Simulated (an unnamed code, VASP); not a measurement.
# Two plane-wave programs on LuH2

INCAR

```
PREC = Accurate
ENCUT = 520
EDIFF = 1E-7
ISMEAR = -1
SIGMA = 0.05
LREAL = False
LASPH = True
NELM = 60
ALGO = Normal
ISIF = 2
LWAVE = False
LCHARG = False
GGA = PE
NBANDS = 20
```

The input KPOINTS:

```
regular mesh
0
Gamma
  9 9 9
```

POSCAR

```
LuH2
1.0
    0.0000000000      2.5658556676      2.5658556676
    2.5658556676      0.0000000000      2.5658556676
    2.5658556676      2.5658556676      0.0000000000
Lu H
1 2
Direct
    0.0000000000      0.0000000000      0.0000000000
    0.7500000000      0.7500000000      0.7500000000
    0.2500000000      0.2500000000      0.2500000000
```

The input input.yaml:

```yaml
crystal:
  lattice:
    - [0.0, 2.5658556676, 2.5658556676]
    - [2.5658556676, 0.0, 2.5658556676]
    - [2.5658556676, 2.5658556676, 0.0]
  atoms:
    - { symbol: Lu, position: [0.0, 0.0, 0.0] }
    - { symbol: H, position: [0.75, 0.75, 0.75] }
    - { symbol: H, position: [0.25, 0.25, 0.25] }
hamiltonian:
  xc: pbe
  pseudopotentials: { kind: paw }
kpoints:
  mp_grid: { grid: [9, 9, 9] }
scf:
  occupations: { method: fermi_dirac, width: 0.05 }
output:
  forces: true
  stress: true
  eigenvalues: true
```

Change from the starting cell: volume scaled by 1.06.

Alike in both runs: task single point; functional PBE; k mesh 9 × 9 × 9; occupations fermi-dirac, width 0.05 eV; no spin polarisation.

|  | VASP | unnamed code |
| --- | --- | --- |
| version | VASP 6.6.1 | unnamed code |
| potentials or method | VASP PAW PBE potentials, release 64 (Lu, H) | unnamed-code PAW |
| plane-wave cutoff (eV) | 520 | 420 |
| valence electrons in the cell | 27 | 27 |

```tsv
	VASP	unnamed code	unnamed code less VASP
gap on the k mesh at the Fermi level (eV)	none	none	-
pressure (GPa)	-5.1	-5.3	-0.22
```

A gap of «none» marks a metal or a gap that the smearing closes.

The runs have no spin-orbit coupling, so splittings on Lu are missing.

Time and hardware:

- unnamed code: 1.7 s of wall time on 1 thread of an Intel Xeon at 2.3 GHz, started by `dft run input.yaml --threads 1 --pin off --max-ram 3584MiB --backend cpu --events-out ev --progress --plain --runs-dir out`.

Each time is that of a single run on a host shared with other jobs, which can slow it. A run may also have computed things that aren't shown. The unnamed code was a development build.
